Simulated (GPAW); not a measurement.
Runs of GPAW 26.7.0 on TaRu. It takes space group P4/mmm (No. 123, tetragonal). Conventional cell: a = 3.053 Å, b = 3.053 Å, c = 3.389 Å, α = 90.00°, β = 90.00°, γ = 90.00°. Ta (site symmetry 4/mmm) is surrounded by 8 Ru at 2.74 Å and 4 Ta at 3.05 Å. Around Ru (site symmetry 4/mmm) lie 8 Ta at 2.74 Å and 4 Ru at 3.05 Å. 

```tsv
task	level	potentials or basis	cell	k mesh	band path	band points	gap on the mesh (eV)	pressure (GPa)
single point	PBEsol	PAW data sets generated in the run's folder for this functional, pw	atoms moved at random, drawn with an rms of 0.05 Å	9 × 9 × 8	-	-	none	-4.7
band structure	PBEsol	PAW data sets generated in the run's folder for this functional, pw	as given	7 × 7 × 6	GXMGZRAZ,XR,MA	80	-	-5.7
single point	PBEsol	PAW data sets generated in the run's folder for this functional, pw	as given	9 × 9 × 8	-	-	none	-5.0
band structure	LDA	the program's PAW data sets (release 1.2.1) made for this functional, pw	as given	7 × 7 × 6	GXMGZRAZ,XR,MA	80	-	(a)
```

Alike in all rows: no spin polarisation; cutoff (eV) 600; smearing fermi-dirac 0.05 eV.

Q: Fill in the values left out.

A: (a) -11.6.

Caveats: spin-orbit coupling is left out, which moves the levels of the heavy elements (some runs).

A k mesh can miss the band edges, and the runs leave out spin-orbit coupling on Ru, Ta.

A gap of «none» marks a metal or a gap under the smearing width.

Wall times with 2 atoms in the input: LDA band structure, 37 s; PBEsol band structure, 41 s; PBEsol single point (2 runs), 39 s to 2.6 min each. They ran on one thread of Arm Neoverse V2. The times give a sense of scale, and aren't a controlled comparison. The hosts were shared, so the times are rough.
